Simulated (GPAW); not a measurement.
# Sc (P6_3/mmc) in GPAW: a series of runs

The runs below take Sc through relaxation of cell and atoms, with r4SCAN, PBE+D4.

All numbers are computed with GPAW 26.7.0; they aren't measurements. Logs are shortened: lines on timing, memory, paths and dates and some standing lists are left out, and cuts for length are marked. The log counts tension as positive stress, the text compression.

### 1 The crystal as given

Symmetry: P6_3/mmc, No. 194, hexagonal system. The conventional cell has a = 3.309 Å, b = 3.309 Å, c = 5.273 Å, α = 90.00°, β = 90.00°, γ = 120.00°. Sc (site symmetry -6m2) is surrounded by 12 Sc at 3.26 to 3.31 Å.

### 2 Relaxation of cell and atoms, r4SCAN

run.py

```python
from ase.filters import FrechetCellFilter
from ase.io import write
from ase.optimize import LBFGS
from ase.spacegroup import crystal
from gpaw import GPAW, PW

# Sc 2c
atoms = crystal(['Sc'],
                basis=[[0.6666666667, 0.3333333333, 0.75]],
                spacegroup=194, setting=1,  # P6_3/mmc
                cellpar=[3.309, 3.309, 5.2733, 90.0, 90.0, 120.0],
                primitive_cell=True)

calc = GPAW(mode=PW(600),
            xc='MGGA_X_R4SCAN+MGGA_C_R2SCAN',
            kpts={'size': (7, 7, 4), 'gamma': True},
            occupations={'name': 'fermi-dirac', 'width': 0.05},
            nbands=23,
            convergence={'density': 1e-06, 'energy': 1e-06, 'eigenstates': 1e-10},
            maxiter=150,
            txt='gpaw.txt')
atoms.calc = calc
opt = LBFGS(FrechetCellFilter(atoms), trajectory='relax.traj', logfile='-')
done = opt.run(fmax=0.05, steps=100)
calc.write('gs.gpw')
write('result.traj', atoms)
print('Converged:', done)
print('Cell:', atoms.cell.cellpar().round(4))
print('Volume:', round(atoms.get_volume(), 4))
print(atoms.get_scaled_positions().round(5))
```

Potentials or basis: GPAW PAW data sets (gpaw-data 1.2.1), pw.

Started as:

```
OMP_NUM_THREADS=1 python run.py
```

gpaw.txt:

```text
__  _  _
 | _ |_)|_||  |
 |__||  | ||/\| - 26.7.0

Input parameters:
  mode=PW(ecut=600.0),
  convergence={'density': 1e-06, 'energy': 1e-06, 'eigenstates': 1e-10},
  kpts=MonkhorstPack(size=(7, 7, 4), gamma=True),
  maxiter=150,
  nbands=23,
  occupations=Occupations(name='fermi-dirac', width=0.05),
  xc=XC(name='MGGA_X_R4SCAN+MGGA_C_R2SCAN')

Diagonalizing LCAO Hamiltonian
Converting LCAO to pw mode

           Sc

        Sc

Atoms  # Å, Bohr magnetons
|   | symbol |         x |        y |        z |    initial magnetic moments |
|---|--------|-----------|----------|----------|-----------------------------|
| 0 |     Sc |  1.654500 | 0.955226 | 3.954975 | ( 0.0000,  0.0000,  0.0000) |
| 1 |     Sc | -0.000000 | 1.910452 | 1.318325 | ( 0.0000,  0.0000,  0.0000) |

Unit cell  # Å
| periodic |         x |        y |        z |  lengths |     angles |
|----------|-----------|----------|----------|----------|------------|
|      yes |  3.309000 | 0.000000 | 0.000000 | 3.309000 |  90.000000 |
|      yes | -1.654500 | 2.865678 | 0.000000 | 3.309000 |  90.000000 |
|      yes |  0.000000 | 0.000000 | 5.273300 | 5.273300 | 120.000000 |

Number of symmetries: 12
Symmetry operations  # r_c * U_cc + t_c -> r_c
|    | kind |            matrix            |
|----|------|------------------------------|
|  0 |  σ   |  1, 1, 0,  0,-1, 0,  0, 0, 1 |
|  1 |  S6  |  1, 1, 0, -1, 0, 0,  0, 0,-1 |
|  2 |  E   |  1, 0, 0,  0, 1, 0,  0, 0, 1 |
|  3 |  C2  |  1, 0, 0, -1,-1, 0,  0, 0,-1 |
|  4 |  C2  |  0, 1, 0,  1, 0, 0,  0, 0,-1 |
|  5 |  C3  |  0, 1, 0, -1,-1, 0,  0, 0, 1 |
|  6 |  S6  |  0,-1, 0,  1, 1, 0,  0, 0,-1 |
|  7 |  σ   |  0,-1, 0, -1, 0, 0,  0, 0, 1 |
|  8 |  σ   | -1, 0, 0,  1, 1, 0,  0, 0, 1 |
|  9 |  i   | -1, 0, 0,  0,-1, 0,  0, 0,-1 |
| 10 |  C3  | -1,-1, 0,  1, 0, 0,  0, 0, 1 |
| 11 |  C2  | -1,-1, 0,  0, 1, 0,  0, 0,-1 |
[... 160 lines left out ...]
|          2 |       -23.786 |     2.000 |
|          3 |       -23.441 |     2.000 |
|          4 |       -23.441 |     2.000 |
|          5 |       -23.383 |     2.000 |
|          6 |       -23.383 |     2.000 |
|          7 |       -23.374 |     2.000 |
[... 8 lines left out ...]
|         16 |         8.188 |     0.000 |
|         17 |         8.188 |     0.000 |
|        ... |               |           |
|         22 |        20.191 |     0.000 |

No gap
No difference between direct/indirect transitions

Stress tensor  # eV/Ang^3
|         x |         y |        z |
|-----------|-----------|----------|
| -0.002696 |  0.000000 | 0.000000 |
| -0.000000 | -0.002696 | 0.000000 |
|  0.000000 |  0.000000 | 0.012415 |

Forces  # eV/Ang
|       x |        y |        z |
|---------|----------|----------|
| 0.00000 | -0.00000 | -0.00000 |  # Sc   0
| 0.00000 |  0.00000 |  0.00000 |  # Sc   1

Interpolating wave functions to new cell

           Sc

        Sc

Atoms  # Å, Bohr magnetons
|   | symbol |         x |        y |        z |    initial magnetic moments |
|---|--------|-----------|----------|----------|-----------------------------|
| 0 |     Sc |  1.655297 | 0.955686 | 3.946216 | ( 0.0000,  0.0000,  0.0000) |
| 1 |     Sc | -0.000000 | 1.911372 | 1.315405 | ( 0.0000,  0.0000,  0.0000) |

Unit cell  # Å
| periodic |         x |         y |         z |  lengths |     angles |
|----------|-----------|-----------|-----------|----------|------------|
|      yes |  3.310593 | -0.000000 | -0.000000 | 3.310593 |  90.000000 |
|      yes | -1.655297 |  2.867058 | -0.000000 | 3.310593 |  90.000000 |
|      yes |  0.000000 | -0.000000 |  5.261621 | 5.261621 | 120.000000 |

Number of symmetries: 12
Symmetry operations  # r_c * U_cc + t_c -> r_c
|    | kind |            matrix            |
|----|------|------------------------------|
|  0 |  σ   |  1, 1, 0,  0,-1, 0,  0, 0, 1 |
|  1 |  S6  |  1, 1, 0, -1, 0, 0,  0, 0,-1 |
|  2 |  E   |  1, 0, 0,  0, 1, 0,  0, 0, 1 |
|  3 |  C2  |  1, 0, 0, -1,-1, 0,  0, 0,-1 |
|  4 |  C2  |  0, 1, 0,  1, 0, 0,  0, 0,-1 |
|  5 |  C3  |  0, 1, 0, -1,-1, 0,  0, 0, 1 |
|  6 |  S6  |  0,-1, 0,  1, 1, 0,  0, 0,-1 |
|  7 |  σ   |  0,-1, 0, -1, 0, 0,  0, 0, 1 |
|  8 |  σ   | -1, 0, 0,  1, 1, 0,  0, 0, 1 |
|  9 |  i   | -1, 0, 0,  0,-1, 0,  0, 0,-1 |
| 10 |  C3  | -1,-1, 0,  1, 0, 0,  0, 0, 1 |
| 11 |  C2  | -1,-1, 0,  0, 1, 0,  0, 0,-1 |
[... 159 lines left out ...]
|          2 |       -23.774 |     2.000 |
|          3 |       -23.428 |     2.000 |
|          4 |       -23.428 |     2.000 |
|          5 |       -23.368 |     2.000 |
|          6 |       -23.368 |     2.000 |
|          7 |       -23.358 |     2.000 |
[... 8 lines left out ...]
|         16 |         8.191 |     0.000 |
|         17 |         8.191 |     0.000 |
|        ... |               |           |
|         22 |        20.206 |     0.000 |

No gap
No difference between direct/indirect transitions

Stress tensor  # eV/Ang^3
|         x |         y |        z |
|-----------|-----------|----------|
| -0.002690 |  0.000000 | 0.000000 |
|  0.000000 | -0.002690 | 0.000000 |
|  0.000000 |  0.000000 | 0.011595 |

Forces  # eV/Ang
|        x |        y |        z |
|----------|----------|----------|
|  0.00000 | -0.00000 | -0.00000 |  # Sc   0
| -0.00000 |  0.00000 |  0.00000 |  # Sc   1

Interpolating wave functions to new cell

           Sc

        Sc

Atoms  # Å, Bohr magnetons
|   | symbol |         x |        y |        z |    initial magnetic moments |
|---|--------|-----------|----------|----------|-----------------------------|
| 0 |     Sc |  1.668283 | 0.963183 | 3.815437 | ( 0.0000,  0.0000,  0.0000) |
| 1 |     Sc | -0.000000 | 1.926367 | 1.271812 | ( 0.0000,  0.0000,  0.0000) |

Unit cell  # Å
| periodic |         x |         y |         z |  lengths |     angles |
|----------|-----------|-----------|-----------|----------|------------|
|      yes |  3.336565 | -0.000000 | -0.000000 | 3.336565 |  90.000000 |
|      yes | -1.668283 |  2.889550 |  0.000000 | 3.336565 |  90.000000 |
|      yes | -0.000000 | -0.000000 |  5.087249 | 5.087249 | 120.000000 |

Number of symmetries: 12
Symmetry operations  # r_c * U_cc + t_c -> r_c
|    | kind |            matrix            |
|----|------|------------------------------|
|  0 |  σ   |  1, 1, 0,  0,-1, 0,  0, 0, 1 |
|  1 |  S6  |  1, 1, 0, -1, 0, 0,  0, 0,-1 |
|  2 |  E   |  1, 0, 0,  0, 1, 0,  0, 0, 1 |
|  3 |  C2  |  1, 0, 0, -1,-1, 0,  0, 0,-1 |
|  4 |  C2  |  0, 1, 0,  1, 0, 0,  0, 0,-1 |
|  5 |  C3  |  0, 1, 0, -1,-1, 0,  0, 0, 1 |
|  6 |  S6  |  0,-1, 0,  1, 1, 0,  0, 0,-1 |
|  7 |  σ   |  0,-1, 0, -1, 0, 0,  0, 0, 1 |
|  8 |  σ   | -1, 0, 0,  1, 1, 0,  0, 0, 1 |
|  9 |  i   | -1, 0, 0,  0,-1, 0,  0, 0,-1 |
| 10 |  C3  | -1,-1, 0,  1, 0, 0,  0, 0, 1 |
| 11 |  C2  | -1,-1, 0,  0, 1, 0,  0, 0,-1 |
[... 166 lines left out ...]
|          2 |       -23.625 |     2.000 |
|          3 |       -23.252 |     2.000 |
|          4 |       -23.252 |     2.000 |
|          5 |       -23.175 |     2.000 |
|          6 |       -23.175 |     2.000 |
|          7 |       -23.145 |     2.000 |
[... 8 lines left out ...]
|         16 |         8.214 |     0.000 |
|         17 |         8.214 |     0.000 |
|        ... |               |           |
|         22 |        20.428 |     0.000 |

No gap
No difference between direct/indirect transitions

Stress tensor  # eV/Ang^3
|         x |         y |         z |
|-----------|-----------|-----------|
| -0.000866 | -0.000000 |  0.000000 |
| -0.000000 | -0.000866 | -0.000000 |
|  0.000000 | -0.000000 | -0.007420 |

Forces  # eV/Ang
|        x |        y |        z |
|----------|----------|----------|
|  0.00000 |  0.00000 | -0.00000 |  # Sc   0
| -0.00000 | -0.00000 |  0.00000 |  # Sc   1

Interpolating wave functions to new cell

           Sc

        Sc

Atoms  # Å, Bohr magnetons
|   | symbol |         x |        y |        z |    initial magnetic moments |
|---|--------|-----------|----------|----------|-----------------------------|
| 0 |     Sc |  1.664202 | 0.960828 | 3.860824 | ( 0.0000,  0.0000,  0.0000) |
| 1 |     Sc | -0.000000 | 1.921655 | 1.286941 | ( 0.0000,  0.0000,  0.0000) |

Unit cell  # Å
| periodic |         x |         y |        z |  lengths |     angles |
|----------|-----------|-----------|----------|----------|------------|
|      yes |  3.328405 | -0.000000 | 0.000000 | 3.328405 |  90.000000 |
|      yes | -1.664202 |  2.882483 | 0.000000 | 3.328405 |  90.000000 |
|      yes | -0.000000 | -0.000000 | 5.147765 | 5.147765 | 120.000000 |

Number of symmetries: 12
Symmetry operations  # r_c * U_cc + t_c -> r_c
|    | kind |            matrix            |
|----|------|------------------------------|
|  0 |  σ   |  1, 1, 0,  0,-1, 0,  0, 0, 1 |
|  1 |  S6  |  1, 1, 0, -1, 0, 0,  0, 0,-1 |
|  2 |  E   |  1, 0, 0,  0, 1, 0,  0, 0, 1 |
|  3 |  C2  |  1, 0, 0, -1,-1, 0,  0, 0,-1 |
|  4 |  C2  |  0, 1, 0,  1, 0, 0,  0, 0,-1 |
|  5 |  C3  |  0, 1, 0, -1,-1, 0,  0, 0, 1 |
|  6 |  S6  |  0,-1, 0,  1, 1, 0,  0, 0,-1 |
|  7 |  σ   |  0,-1, 0, -1, 0, 0,  0, 0, 1 |
|  8 |  σ   | -1, 0, 0,  1, 1, 0,  0, 0, 1 |
|  9 |  i   | -1, 0, 0,  0,-1, 0,  0, 0,-1 |
| 10 |  C3  | -1,-1, 0,  1, 0, 0,  0, 0, 1 |
| 11 |  C2  | -1,-1, 0,  0, 1, 0,  0, 0,-1 |
[... 168 lines left out ...]
|          2 |       -23.682 |     2.000 |
|          3 |       -23.320 |     2.000 |
|          4 |       -23.320 |     2.000 |
|          5 |       -23.249 |     2.000 |
|          6 |       -23.249 |     2.000 |
|          7 |       -23.225 |     2.000 |
[... 8 lines left out ...]
|         16 |         8.199 |     0.000 |
|         17 |         8.199 |     0.000 |
|        ... |               |           |
|         22 |        20.338 |     0.000 |

No gap
No difference between direct/indirect transitions

Stress tensor  # eV/Ang^3
|         x |         y |         z |
|-----------|-----------|-----------|
| -0.001089 |  0.000000 |  0.000000 |
| -0.000000 | -0.001089 |  0.000000 |
|  0.000000 |  0.000000 | -0.000551 |

Forces  # eV/Ang
|       x |        y |        z |
|---------|----------|----------|
| 0.00000 |  0.00000 |  0.00000 |  # Sc   0
| 0.00000 | -0.00000 | -0.00000 |  # Sc   1

# Writing to gs.gpw (mode='')
```

Run time: 9.7 min. Hardware: 1 thread of Arm Neoverse V1, shared host; peak memory 0.52 GiB.

What came out:

```
Free energy                            : -20.1081 eV
Relaxed volume                         : 24.69 Å³/atom
Relaxed cell                           : a = 3.328 Å, b = 3.328 Å, c = 5.148 Å, α = 90.00°, β = 90.00°, γ = 120.00°
Space group after relaxing (to 0.05 Å) : P6_3/mmc (No. 194)
Energy gained by relaxing              : 5.3 meV/atom
Ionic steps                            : 4
Pressure after relaxing                : 0.1 GPa
Band gap on the k mesh                 : none (metal or under the smearing width)
```

The path:
```csv
step,energy change (eV),largest force (eV/Å),pressure (GPa),volume (Å³)
1,0.0000,0.0000,-0.38,50.00
2,-0.0017,0.0000,-0.33,49.94
3,-0.0086,0.0000,0.49,49.05
4,-0.0107,0.0000,0.15,49.39
```

Final structure:
```xyz
2
Lattice="3.3284 0.0000 0.0000 -1.6642 2.8825 0.0000 0.0000 0.0000 5.1478" Properties=species:S:1:pos:R:3 pbc="T T T"
Sc    1.6642    0.9608    3.8608
Sc    0.0000    1.9217    1.2869
```

Levels at points of the mesh, in eV from the Fermi level:
```csv
k point,band 9,band 10,band 11,band 12,band 13,band 14
"(0.00, 0.00, 0.00)",-5.43,-1.68,0.58,1.81,1.81,2.07
"(0.00, 0.00, 0.50)",-3.81,-3.81,1.11,1.11,1.71,1.71
```

Caveat: the real-space grid changes only in steps as the cell moves; the PAW data sets were made with another functional, which shifts forces and pressure a little.

### 3 Relaxation of cell and atoms, PBE+D4

run.py

```python
from ase.calculators.mixing import SumCalculator
from ase.filters import FrechetCellFilter
from ase.io import read, write
from ase.optimize import BFGS
from dftd4.ase import DFTD4
from gpaw import GPAW, PW

atoms = read('POSCAR')

calc = GPAW(mode=PW(600),
            xc='PBE',
            kpts={'size': (7, 7, 4), 'gamma': True},
            occupations={'name': 'fermi-dirac', 'width': 0.05},
            nbands=23,
            convergence={'density': 1e-05, 'energy': 1e-05},
            maxiter=150,
            txt='gpaw.txt')
atoms.calc = SumCalculator([calc, DFTD4(method='pbe')])
opt = BFGS(FrechetCellFilter(atoms), trajectory='relax.traj', logfile='-')
done = opt.run(fmax=0.02, steps=40)
calc.write('gs.gpw')
write('result.traj', atoms)
print('Converged:', done)
print('Cell:', atoms.cell.cellpar().round(4))
print('Volume:', round(atoms.get_volume(), 4))
print(atoms.get_scaled_positions().round(5))
```

POSCAR

```
Sc
1.0
    3.3090000000      0.0000000000      0.0000000000
   -1.6545000000      2.8656780611      0.0000000000
    0.0000000000      0.0000000000      5.2733000000
Sc
2
Direct
    0.6666666667      0.3333333333      0.7500000000
    0.3333333333      0.6666666667      0.2500000000
```

Potentials or basis: GPAW PAW data sets (gpaw-data 1.2.1), pw.

Started as:

```
OMP_NUM_THREADS=1 python run.py
```

Wall time 92 s (1 thread of Arm Neoverse V1, shared host); peak memory 0.26 GiB.

The run converged. Its results:

- Free energy: -9.9082 eV
- Relaxed volume: 23.81 Å³/atom
- Relaxed cell: a = 3.285 Å, b = 3.285 Å, c = 5.095 Å, α = 90.00°, β = 90.00°, γ = 120.00°
- Space group after relaxing (to 0.05 Å): P6_3/mmc (No. 194)
- Energy gained by relaxing: 14.5 meV/atom
- Ionic steps: 7
- Pressure after relaxing: -0.1 GPa
- Band gap on the k mesh: none (metal or under the smearing width)
- Dispersion energy per atom: -0.275 eV

Step by step:
| step | energy change (eV) | largest force (eV/Å) | pressure (GPa) | volume (Å³) |
| --- | --- | --- | --- | --- |
| 1 | 0.0000 | 0.0000 | -2.57 | 50.00 |
| 2 | -0.0079 | 0.0005 | -2.16 | 49.58 |
| 3 | -0.0279 | 0.0004 | 0.37 | 47.29 |
| 4 | -0.0282 | 0.0010 | 0.18 | 47.44 |
| 5 | -0.0286 | 0.0000 | -0.02 | 47.61 |
| 6 | -0.0289 | 0.0002 | -0.11 | 47.67 |
| 7 | -0.0290 | 0.0002 | -0.05 | 47.62 |

Final structure:
```
CELL_PARAMETERS angstrom
3.28526 0.00000 0.00000
-1.64263 2.84512 0.00000
0.00000 0.00000 5.09500
ATOMIC_POSITIONS crystal
Sc 0.66667 0.33333 0.74999
Sc 0.33333 0.66667 0.25001
```

Levels at points of the mesh, in eV from the Fermi level:
```tsv
k point	band 9	band 10	band 11	band 12	band 13	band 14
(0.00, 0.00, 0.00)	-5.18	-1.65	0.72	1.65	1.65	1.95
(0.00, 0.00, 0.50)	-3.59	-3.59	1.03	1.03	1.55	1.55
```

Caveat: the real-space grid changes only in steps as the cell moves; pairwise dispersion overbinds metals, which lowers pressure and volume.
